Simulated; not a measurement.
The system is TiFe.

```
Fe Ti
1.0
     2.97600    0.00000    0.00000
     0.00000    2.97600    0.00000
     0.00000    0.00000    2.97600
Fe Ti
1 1
Cartesian
  0.0000 0.0000 0.0000
  1.4880 1.4880 1.4880
```

```yaml
Program: an electronic-structure code
Task: relaxation of cell and atoms
Functional: HSEsol
Potentials_or_basis: built-in PAW
Cutoff: "420 eV (not typed: the program's choice for these potentials)"
k_mesh: 5 × 5 × 5
Occupations: fermi-dirac, width 0.05 eV
Spin: collinear spin, ferromagnetic start
Starting_moments: "[3.0, 1.0] μB"
```

At the start: volume 13.18 Å³/atom.

Q: Where does the relaxation end?

A: It ends after 4 steps and the volume is 13.47 Å³/atom (+2.2 %); space group Pm-3m (No. 221, to 0.05 Å); moment 0.29 μB per cell.

Step by step:
```tsv
step	energy change (eV)	largest force (eV/Å)	volume (Å³)
1	0.0000	0.0000	26.36
2	-0.0039	0.0000	26.74
3	-0.0043	0.0000	26.93
4	-0.0046	0.0000	26.93
```

Final structure:
```
Fe Ti
1.0
     2.99741    0.00000    0.00000
     0.00000    2.99741    0.00000
     0.00000    0.00000    2.99741
Fe Ti
1 1
Cartesian
  0.0000 0.0000 0.0000
  1.4987 1.4987 1.4987
```

Caveat: the k mesh is coarse (spacing up to 0.42 Å⁻¹), so the values aren't converged, least of all with exact exchange; the magnetic or orbital state may not be the lowest; the plane-wave basis is chosen anew once the cell has moved, so the energies of steps on either side of that aren't comparable; the PAW data sets come from PBE, with cores solved anew for the run's functional, which leaves a small shift of forces and pressure; the starting moments weren't kept.

The HSEsol cell relaxation behind this (2 atoms in its input) needed 3.2 min of wall time on one NVIDIA H100 GPU, with 2 threads of AMD EPYC 7R13 (Zen 3). The host was shared, so the time is rough. The program was a development build.
